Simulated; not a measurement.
A relaxation of cell and atoms of a 4-atom cell of GaSe (R3m) from a materials database with the program, at the level PBE-D3(BJ). The input holds the cell as the database lists it.

```yaml
crystal:
  lattice:
    - [1.8870902652, 1.0895120726, 8.7046986292]
    - [-1.8870902652, 1.0895120726, 8.7046986292]
    - [0.0, -2.1790241452, 8.7046986292]
  atoms:
    - { symbol: Ga, position: [0.95318656, 0.95318656, 0.95318656] }
    - { symbol: Ga, position: [0.04646048, 0.04646048, 0.04646048] }
    - { symbol: Se, position: [0.24232763, 0.24232763, 0.24232763] }
    - { symbol: Se, position: [0.42402533, 0.42402533, 0.42402533] }
kpoints:
  mp_grid: { grid: [8, 8, 8] }
hamiltonian:
  xc: pbe
  dispersion: d3bj
scf:
  occupations: { method: fermi_dirac, width: 0.02 }
relax:
  f_tol: 0.005
  cell: {}
output:
  write_density: true
  write_potential: true
  elf: true
  volumetric_format: npy
```

The trajectory has 8 recorded frames, each with positions in Å and forces in eV/Å. The last, and any step after a large change of cell, is solved on a basis re-selected at its cell; pressure is positive in compression.

Step 1: energy 0.0 meV/atom from step 1, largest force component 0.266 eV/Å, pressure +0.22 GPa
```xyz
4
Lattice="1.8871 1.0895 8.7047 -1.8871 1.0895 8.7047 0.0000 -2.1790 8.7047" Properties=species:S:1:pos:R:3:forces:R:3 pbc="T T T"
Ga    0.0000    0.0000   24.8916    0.0000    0.0000    0.0973
Ga    0.0000    0.0000    1.2133    0.0000    0.0000   -0.0902
Se    0.0000    0.0000    6.3282    0.0000    0.0000   -0.2662
Se    0.0000    0.0000   11.0730    0.0000    0.0000    0.2591
```

Step 2: energy -9.5 meV/atom from step 1, largest force component 0.153 eV/Å, pressure -0.30 GPa
```xyz
4
Lattice="1.8688 1.0789 8.3950 -1.8688 1.0789 8.3950 0.0000 -2.1579 8.3950" Properties=species:S:1:pos:R:3:forces:R:3 pbc="T T T"
Ga    0.0000    0.0000   23.9554    0.0000    0.0000   -0.1530
Ga    0.0000    0.0000    1.2212    0.0000    0.0000    0.1474
Se    0.0000    0.0000    5.9471    0.0000    0.0000    0.1398
Se    0.0000    0.0000   10.8345    0.0000    0.0000   -0.1342
```

Problem. Estimate where the relaxation ends.

Solution.
Step 3: energy -15.6 meV/atom from step 1, largest force component 0.173 eV/Å, pressure -0.15 GPa
```xyz
4
Lattice="1.8753 1.0827 8.0064 -1.8753 1.0827 8.0064 0.0000 -2.1654 8.0064" Properties=species:S:1:pos:R:3:forces:R:3 pbc="T T T"
Ga    0.0000    0.0000   22.7904    0.0000    0.0000   -0.1192
Ga    0.0000    0.0000    1.2206    0.0000    0.0000    0.1050
Se    0.0000    0.0000    5.5709    0.0000    0.0000    0.1725
Se    0.0000    0.0000   10.4339    0.0000    0.0000   -0.1583
```

Step 4 (rejected): energy -14.9 meV/atom from step 1, largest force component 0.122 eV/Å, pressure -0.36 GPa
```xyz
4
Lattice="1.9049 1.0998 7.9150 -1.9049 1.0998 7.9150 0.0000 -2.1996 7.9150" Properties=species:S:1:pos:R:3:forces:R:3 pbc="T T T"
Ga    0.0000    0.0000   22.5228    0.0000    0.0000    0.0202
Ga    0.0000    0.0000    1.2127    0.0000    0.0000   -0.0117
Se    0.0000    0.0000    5.5490    0.0000    0.0000   -0.1220
Se    0.0000    0.0000   10.2744    0.0000    0.0000    0.1135
```

Step 5: energy -17.1 meV/atom from step 1, largest force component 0.019 eV/Å, pressure -0.07 GPa
```xyz
4
Lattice="1.8863 1.0891 7.9410 -1.8863 1.0891 7.9410 0.0000 -2.1781 7.9410" Properties=species:S:1:pos:R:3:forces:R:3 pbc="T T T"
Ga    0.0000    0.0000   22.5967    0.0000    0.0000   -0.0169
Ga    0.0000    0.0000    1.2175    0.0000    0.0000    0.0151
Se    0.0000    0.0000    5.5374    0.0000    0.0000    0.0192
Se    0.0000    0.0000   10.3376    0.0000    0.0000   -0.0173
```

Step 6: energy -17.1 meV/atom from step 1, largest force component 0.006 eV/Å, pressure +0.03 GPa
```xyz
4
Lattice="1.8861 1.0890 7.9338 -1.8861 1.0890 7.9338 0.0000 -2.1779 7.9338" Properties=species:S:1:pos:R:3:forces:R:3 pbc="T T T"
Ga    0.0000    0.0000   22.5752    0.0000    0.0000    0.0032
Ga    0.0000    0.0000    1.2171    0.0000    0.0000   -0.0027
Se    0.0000    0.0000    5.5336    0.0000    0.0000   -0.0060
Se    0.0000    0.0000   10.3271    0.0000    0.0000    0.0055
```

Step 7: energy -17.1 meV/atom from step 1, largest force component 0.000 eV/Å, pressure 0.00 GPa
```xyz
4
Lattice="1.8864 1.0891 7.9330 -1.8864 1.0891 7.9330 0.0000 -2.1782 7.9330" Properties=species:S:1:pos:R:3:forces:R:3 pbc="T T T"
Ga    0.0000    0.0000   22.5728    0.0000    0.0000    0.0000
Ga    0.0000    0.0000    1.2173    0.0000    0.0000    0.0000
Se    0.0000    0.0000    5.5322    0.0000    0.0000    0.0000
Se    0.0000    0.0000   10.3269    0.0000    0.0000    0.0000
```

Step 8: energy -16.8 meV/atom from step 1, largest force component 0.000 eV/Å, pressure 0.00 GPa
```xyz
4
Lattice="1.8864 1.0891 7.9330 -1.8864 1.0891 7.9330 0.0000 -2.1782 7.9330" Properties=species:S:1:pos:R:3:forces:R:3 pbc="T T T"
Ga    0.0000    0.0000   22.5728    0.0000    0.0000    0.0001
Ga    0.0000    0.0000    1.2173    0.0000    0.0000   -0.0001
Se    0.0000    0.0000    5.5322    0.0000    0.0000    0.0000
Se    0.0000    0.0000   10.3269    0.0000    0.0000    0.0000
```

In 7 steps the volume changed by -8.9 %; between the first SCF and the last, each on a basis chosen for its cell, the energy fell by 16.8 meV an atom. Final cell: the symmetry is R3m (No. 160, trigonal); conventional cell a = 3.773 Å, c = 23.799 Å, 24.45 Å³ an atom. Around Ga lie 1 Ga at 2.44 Å and 3 Se at 2.47 Å; around Ga lie 1 Ga at 2.44 Å and 3 Se at 2.48 Å; around Se lie 3 Ga at 2.47 Å; around Se lie 3 Ga at 2.48 Å.

Command: `dft run input.yaml --threads 2 --pin off --max-ram 2211MiB --backend cpu --events-out ev --progress --plain --runs-dir out`. Wall time 110 s on 2 threads of Intel(R) Xeon(R) Platinum 8175M CPU @ 2.50GHz (Skylake/Cascade Lake), on a shared host, load about 0.6 per core; peak host memory 0.57 GiB.

The values are computed, spin-unpolarised, and not measurements.
